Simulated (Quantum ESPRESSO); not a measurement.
# GaP (F-43m): modes at Γ and the response to a field

Aim: the zone-centre modes of GaP (F-43m).

Main program and level: Quantum ESPRESSO 7.5; DFT LDA, scalar-relativistic, plane waves, JTH PAW pseudopotentials.

Experimental background.

“Temperature dependence of the optical phonon reflection band in GaP” (2021, arxiv:2105.06662) quotes from earlier work for GaP, zinc blende (literature value (Ref. 21), 300 K): Raman mode (TO at Gamma) 367.3 cm⁻¹; infrared mode (TO at Gamma) 366.3 ± 0.3 cm⁻¹.

## (1) Set-up

The structure is cubic, space group F-43m (No. 216). The conventional cell has a = 5.451 Å, b = 5.451 Å, c = 5.451 Å, α = 90.00°, β = 90.00°, γ = 90.00°. Nearest to Ga lie 4 P at 2.36 Å. Nearest to P lie 4 Ga at 2.36 Å. Farther neighbours are not listed.

## (2) A probe with smearing

A cheap run with smearing and empty bands tells whether the crystal has a gap, which decides between fixed occupations and smearing later on.

File probe.in:

```
&CONTROL
  calculation = 'scf'
  prefix      = 'x'
  outdir      = './tmp'
  pseudo_dir  = './pseudo'
  tprnfor     = .true.
  tstress     = .true.
  verbosity   = 'high'
/
&SYSTEM
  ibrav       = 2
  celldm(1)   = 10.29995224
  nat         = 2
  ntyp        = 2
  ecutwfc     = 60.0
  ecutrho     = 480.0
  occupations = 'smearing'
  smearing    = 'gaussian'
  degauss     = 0.01
/
&ELECTRONS
  conv_thr         = 1.0d-07
  mixing_beta      = 0.7
  electron_maxstep = 100
/
ATOMIC_SPECIES
 Ga     69.7230  Ga.upf
 P      30.9738  P.upf
ATOMIC_POSITIONS crystal
 Ga     0.000000000   0.000000000   0.000000000
 P      0.250000000   0.250000000   0.250000000
K_POINTS automatic
 6 6 6 0 0 0
```

The run is started by

```console
$ OMP_NUM_THREADS=1 mpirun -n 4 pw.x -nk 4 -in probe.in > probe.out
```

Log:

```text
[banners, grids, parts of the stress and lines that vanish by symmetry left out]
Program PWSCF v.7.5
     file Ga.upf: wavefunction(s)  0S 4P 0P 3D 0D renormalized
     file P.upf: wavefunction(s)  0S 0P renormalized
[...]
kinetic-energy cutoff     =      60.0000  Ry
     charge density cutoff     =     480.0000  Ry
     scf convergence threshold =      1.0E-07
[...]
Exchange-correlation= SLA PW NOGX NOGC
                           (   1   4   0   0   0   0   0)
[...]
24 Sym. Ops. (no inversion) found
[...]
(     0          1          0      )
                  (     0          0          1      )
[...]
(  0.0000000  1.0000000  0.0000000 )
                  (  0.0000000  0.0000000  1.0000000 )
[...]
(     1          0         -1      )
                  (     0          0         -1      )
[...]
(  0.0000000  1.0000000  0.0000000 )
[...]
(    -1          0          1      )
                  (    -1          0          0      )
[...]
(  0.0000000  0.0000000  1.0000000 )
                  (  0.0000000 -1.0000000  0.0000000 )
[...]
number of k points=    16  Gaussian smearing, width (Ry)=  0.0100
[...]
End of self-consistent calculation
[...]
the Fermi energy is     8.1610 ev
!    total energy              =    -325.69604125 Ry
[...]
convergence has been achieved in   6 iterations
[...]
atom    1 type  1   force =     0.00000000    0.00000000    0.00000000
     atom    2 type  2   force =     0.00000000    0.00000000    0.00000000
[...]
Total force =     0.000000     Total SCF correction =     0.000000
[...]
total   stress  (Ry/bohr**3)                   (kbar)     P=      -28.41
[...]
XML data file, charge density, pseudopotentials, collected wavefunctions

   JOB DONE.
```

Wall time 3.8 s (4 MPI ranks of Arm Neoverse V1, shared host); 15 s of CPU time.

Read from the output:

```yaml
volume_per_atom: 20.24 Å³
pressure: -2.841 GPa
gap_on_the_k_mesh: 1.491 eV
```

A gap of 1.5 eV opens on this mesh, so the crystal is taken as an insulator; the start stands at -2.8 GPa.

## (3) Relaxation

The relaxation runs at a cutoff a fifth above that of the response, since stress converges more slowly with the basis than frequencies do. Forces and stress are brought to rest with tight thresholds.

File relax.in:

```
&CONTROL
  calculation   = 'vc-relax'
  prefix        = 'x'
  outdir        = './tmp'
  pseudo_dir    = './pseudo'
  tprnfor       = .true.
  tstress       = .true.
  forc_conv_thr = 2.0d-05
  etot_conv_thr = 1.0d-07
  nstep         = 40
/
&SYSTEM
  ibrav       = 2
  celldm(1)   = 10.29995224
  nat         = 2
  ntyp        = 2
  ecutwfc     = 72
  ecutrho     = 576.0
  occupations = 'fixed'
  nbnd        = 11
/
&ELECTRONS
  conv_thr         = 1.0d-11
  mixing_beta      = 0.7
  electron_maxstep = 100
/
&IONS
/
&CELL
  press_conv_thr = 0.2
/
ATOMIC_SPECIES
 Ga     69.7230  Ga.upf
 P      30.9738  P.upf
ATOMIC_POSITIONS crystal
 Ga     0.000000000   0.000000000   0.000000000
 P      0.250000000   0.250000000   0.250000000
K_POINTS automatic
 8 8 8 0 0 0
```

The run is started by

```console
$ OMP_NUM_THREADS=1 mpirun -n 4 pw.x -nk 4 -in relax.in > relax.out
```

Log:

```text
[banners, grids, parts of the stress and lines that vanish by symmetry left out]
[banner, memory and clock lines left out]
Program PWSCF v.7.5

[...]
kinetic-energy cutoff     =      72.0000  Ry
     charge density cutoff     =     576.0000  Ry
     scf convergence threshold =      1.0E-11
[...]
energy convergence thresh.=      1.0E-07
     force convergence thresh. =      2.0E-05
     press convergence thresh. =      2.0E-01
     Exchange-correlation= SLA PW NOGX NOGC
                           (   1   4   0   0   0   0   0)
[...]
24 Sym. Ops. (no inversion) found
[...]
number of k points=    29
[...]
End of self-consistent calculation
[...]
highest occupied, lowest unoccupied level (ev):     7.2851    8.7749
!    total energy              =    -325.69728292 Ry
[...]
convergence has been achieved in  10 iterations
[...]
atom    1 type  1   force =     0.00000000    0.00000000    0.00000000
     atom    2 type  2   force =     0.00000000    0.00000000    0.00000000
     Total force =     0.000000     Total SCF correction =     0.000000
[...]
total   stress  (Ry/bohr**3)                   (kbar)     P=      -27.79
[...]
number of bfgs steps    =   0
[...]
CELL_PARAMETERS (alat= 10.29995224)
[...]
ATOMIC_POSITIONS (crystal)
Ga               0.0000000000        0.0000000000        0.0000000000
P                0.2500000000        0.2500000000        0.2500000000
[...]
New effective cutoffs (rho, wfc):  581.15   72.66
[...]
End of self-consistent calculation
[...]
highest occupied, lowest unoccupied level (ev):     7.4720    8.9402
!    total energy              =    -325.69786389 Ry
[...]
convergence has been achieved in  19 iterations
[...]
atom    1 type  1   force =    -0.00000000    0.00000000   -0.00000000
     atom    2 type  2   force =     0.00000000   -0.00000000    0.00000000
     Total force =     0.000000     Total SCF correction =     0.000000
[...]
total   stress  (Ry/bohr**3)                   (kbar)     P=      -16.44
[...]
number of bfgs steps    =   1
[...]
CELL_PARAMETERS (alat= 10.29995224)
[...]
ATOMIC_POSITIONS (crystal)
Ga              -0.0000000000       -0.0000000000        0.0000000000
P                0.2500000000        0.2500000000        0.2500000000
[...]
New effective cutoffs (rho, wfc):  589.04   73.65
[...]
End of self-consistent calculation
[...]
highest occupied, lowest unoccupied level (ev):     7.7431    9.1705
!    total energy              =    -325.69815031 Ry
[...]
convergence has been achieved in  19 iterations
[...]
atom    1 type  1   force =    -0.00000000   -0.00000000   -0.00000000
     atom    2 type  2   force =     0.00000000    0.00000000   -0.00000000
     Total force =     0.000000     Total SCF correction =     0.000000
[...]
total   stress  (Ry/bohr**3)                   (kbar)     P=        1.12
[...]
number of bfgs steps    =   2
[...]
CELL_PARAMETERS (alat= 10.29995224)
[...]
ATOMIC_POSITIONS (crystal)
[...]
New effective cutoffs (rho, wfc):  588.54   73.59
[...]
End of self-consistent calculation
[...]
highest occupied, lowest unoccupied level (ev):     7.7257    9.1558
!    total energy              =    -325.69815155 Ry
[...]
convergence has been achieved in  18 iterations
[...]
atom    1 type  1   force =    -0.00000000   -0.00000000   -0.00000000
     atom    2 type  2   force =    -0.00000000   -0.00000000    0.00000000
     Total force =     0.000000     Total SCF correction =     0.000000
[...]
total   stress  (Ry/bohr**3)                   (kbar)     P=       -0.04
[...]
number of bfgs steps    =   3
[...]
small trust_radius: resetting bfgs history
[...]
CELL_PARAMETERS (alat= 10.29995224)
[...]
ATOMIC_POSITIONS (crystal)
[...]
New effective cutoffs (rho, wfc):  588.55   73.59
[...]
End of self-consistent calculation
[...]
highest occupied, lowest unoccupied level (ev):     7.7260    9.1560
!    total energy              =    -325.69815155 Ry
[...]
convergence has been achieved in   9 iterations
[...]
atom    1 type  1   force =    -0.00000000   -0.00000000    0.00000000
     atom    2 type  2   force =     0.00000000    0.00000000    0.00000000
     Total force =     0.000000     Total SCF correction =     0.000000
[...]
total   stress  (Ry/bohr**3)                   (kbar)     P=       -0.02
[...]
bfgs converged in   5 scf cycles and   4 bfgs steps
[...]
End of BFGS Geometry Optimization
     Final enthalpy           =    -325.6981515529 Ry
     File ./tmp/x.bfgs deleted, as requested
[...]
CELL_PARAMETERS (alat= 10.29995224)
[...]
ATOMIC_POSITIONS (crystal)
Ga              -0.0000000000       -0.0000000000        0.0000000000
P                0.2500000000        0.2500000000        0.2500000000
[...]
Final scf calculation at the relaxed structure.
[...]
kinetic-energy cutoff     =      72.0000  Ry
     charge density cutoff     =     576.0000  Ry
     scf convergence threshold =      1.0E-13
[...]
press convergence thresh. =      2.0E-01
     Exchange-correlation= SLA PW NOGX NOGC
                           (   1   4   0   0   0   0   0)
[...]
24 Sym. Ops. (no inversion) found
[...]
number of k points=    29
[...]
c_bands:  1 eigenvalues not converged
[...]
End of self-consistent calculation
[...]
highest occupied, lowest unoccupied level (ev):     7.7260    9.1560
!    total energy              =    -325.69812513 Ry
[...]
convergence has been achieved in  12 iterations
[...]
atom    1 type  1   force =     0.00000000    0.00000000    0.00000000
     atom    2 type  2   force =     0.00000000    0.00000000   -0.00000000
     Total force =     0.000000     Total SCF correction =     0.000000
[...]
total   stress  (Ry/bohr**3)                   (kbar)     P=       -0.02
[...]
XML data file, charge density, pseudopotentials, collected wavefunctions
```

Wall time 57 s (4 MPI ranks).

Relaxation path:

```tsv
step	energy less that of the first step (eV)	largest force (eV/Å)	pressure (GPa)	volume (Å³)
1	0.0000	0.0000	-2.78	40.48
2	-0.0079	0.0000	-1.64	39.91
3	-0.0118	0.0000	0.11	39.11
4	-0.0118	0.0000	0.00	39.16
5	-0.0118	0.0000	0.00	39.16
6	-0.0115	0.0000	0.00	39.16
```

```tsv
conventional cell, symmetrised	before	after	change
a (Å)	5.451	5.391	-1.1 %
b (Å)	5.451	5.391	-1.1 %
c (Å)	5.451	5.391	-1.1 %
volume (Å³/atom)	20.24	19.58	-3.3 %
```

The relaxed structure:

```cif
data_structure
_symmetry_space_group_name_H-M 'P 1'
_symmetry_Int_Tables_number 1
_cell_length_a 3.8117
_cell_length_b 3.8117
_cell_length_c 3.8117
_cell_angle_alpha 60.000
_cell_angle_beta 60.000
_cell_angle_gamma 60.000
_cell_volume 39.16
loop_
_atom_site_label
_atom_site_type_symbol
_atom_site_fract_x
_atom_site_fract_y
_atom_site_fract_z
_atom_site_occupancy
Ga1 Ga 0.00000 0.00000 0.00000 1
P2 P 0.25000 0.25000 0.25000 1
```

The last row of the table of steps is pw.x's closing run on a basis chosen anew for the final cell, so its energy can jump.

This step gave:

* volume per atom: 19.58 Å³
* pressure: -0.002 GPa
* gap on the k-mesh: 1.430 eV

The volume changes by -3.3 % from the cell with which this run began.

## (4) Self-consistent run for the response

Perturbation theory inherits every error of the wavefunctions, so the threshold is set near the limit of the arithmetic. With a gap, occupations are fixed, which also allows the response to an electric field.

File scf.in:

```
&CONTROL
  calculation = 'scf'
  prefix      = 'x'
  outdir      = './tmp'
  pseudo_dir  = './pseudo'
  tprnfor     = .true.
  tstress     = .true.
/
&SYSTEM
  ibrav       = 2
  celldm(1)   = 10.18672435
  nat         = 2
  ntyp        = 2
  ecutwfc     = 60.0
  ecutrho     = 480.0
  occupations = 'fixed'
  nbnd        = 11
/
&ELECTRONS
  conv_thr         = 1.0d-12
  mixing_beta      = 0.7
  electron_maxstep = 100
/
ATOMIC_SPECIES
 Ga     69.7230  Ga.upf
 P      30.9738  P.upf
ATOMIC_POSITIONS crystal
 Ga     0.000000000   0.000000000   0.000000000
 P      0.250000000   0.250000000   0.250000000
K_POINTS automatic
 8 8 8 0 0 0
```

The run is started by

```console
$ OMP_NUM_THREADS=1 mpirun -n 4 pw.x -nk 4 -in scf.in > scf.out
```

Log:

```text
[banners, grids, parts of the stress and lines that vanish by symmetry left out]
[banner, memory and clock lines left out]
Program PWSCF v.7.5

[...]
kinetic-energy cutoff     =      60.0000  Ry
     charge density cutoff     =     480.0000  Ry
     scf convergence threshold =      1.0E-12
[...]
Exchange-correlation= SLA PW NOGX NOGC
                           (   1   4   0   0   0   0   0)
[...]
24 Sym. Ops. (no inversion) found
[...]
number of k points=    29
[...]
End of self-consistent calculation
[...]
highest occupied, lowest unoccupied level (ev):     7.7260    9.1561
!    total energy              =    -325.69801986 Ry
[...]
convergence has been achieved in  11 iterations
[...]
atom    1 type  1   force =     0.00000000    0.00000000    0.00000000
     atom    2 type  2   force =    -0.00000000   -0.00000000   -0.00000000
     Total force =     0.000000     Total SCF correction =     0.000000
[...]
total   stress  (Ry/bohr**3)                   (kbar)     P=        0.32
[...]
XML data file, charge density, pseudopotentials, collected wavefunctions
```

Run time: 7 s. Hardware: 4 MPI ranks.

This step gave:

```yaml
pressure: 0.032 GPa
```

The cell stands at 0.032 GPa, close enough for phonons.

(Part 1 of 4 ends here.)

[Host names and launcher messages were left out of these logs when they were recorded.]

[Logs are printed without paths, hosts, clocks, repeated set-up lines and the standing remarks that a program may print on its own settings, such as how far it seeks lower states.]

[Hosts, paths, dates, database ids (printed as entryN), source tags and the programs' standing remarks are cut or masked in the printed files.]
